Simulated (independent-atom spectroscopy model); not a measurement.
LiYO₂: microprobe k-ratios

Material: LiYO₂, density 4.122 g/cm³ (from a cell in the Crystallography Open Database). k-ratios are calculated against notional pure-element standards by Monte Carlo with 8000 tracks; absorption is included, secondary fluorescence is not, and H to Be give no line. Absorption of lines under 1 keV comes from tables that are poor there, so their k-ratios are uncertain by tens of per cent; lines near an edge of the matrix are ill-defined too.

Beam 20 keV at normal incidence, take-off angle 52.5°.

| line | mass share (%) | k-ratio | k / mass fraction | escaping fraction | mean depth (nm) |
| --- | --- | --- | --- | --- | --- |
| Y Lα | 69.5 | 0.638 | 0.92 | 0.77 | 690 |
| O Kα | 25.0 | 0.0582 | 0.23 | 0.12 | 750 |

Run: 0.88 s of CPU time on 1 thread of Intel(R) Xeon(R) Processor @ 2.60GHz (shared host), peak memory 0.87 GiB. The time includes the standards where they had not yet been cached.
